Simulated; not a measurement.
## Co3W: iterations to self-consistency

These are results of DFT PBEsol, scalar-relativistic, plane waves, PAW, not measurements.

```
CELL_PARAMETERS angstrom
3.56687 0.00000 0.00000
0.00000 3.56687 0.00000
0.00000 0.00000 3.56687
ATOMIC_POSITIONS crystal
Co 0.50000 0.50000 0.00000
Co 0.50000 0.00000 0.50000
Co 0.00000 0.50000 0.50000
W 0.00000 0.00000 0.00000
```

The plane-wave cutoff is 420 eV. The Γ-centred k-mesh is 12×12×12. The occupation rule is Gaussian smearing, 0.1 eV and the list of starting moments (μB, in atom order) is -0.27 -0.27 -0.27 0. The check for lower electronic states after the SCF is off.

Each run starts from superposed atomic densities and uses the program's default quasi-Newton mixer with a history of 8 with its automatic preconditioner, at most 120 iterations and the default threshold on the density residual; only the mixing step differs.

Q: Order these values of the mixing step from fewest iterations to most.
A. 0.1
B. 0.02
C. 0.05
D. 0.6
E. 1

A: D (17 iterations), A (19 iterations), C (21 iterations), E (22 iterations), B (23 iterations).

```csv
mixing step,iterations,converged,"density residual (eV) at iterations 1, 3, 5"
0.02,23,yes,7.7 1.7 0.22
0.05,21,yes,7.7 1.5 0.032
0.1,19,yes,7.7 1.1 0.017
0.6,17,yes,7.7 3.5 0.14
1,22,yes,7.7 13 0.093
```

Cost: 5 runs of about 1.3 core-minutes in all, on Intel Xeon 6975P-C (Granite Rapids) (shared hosts).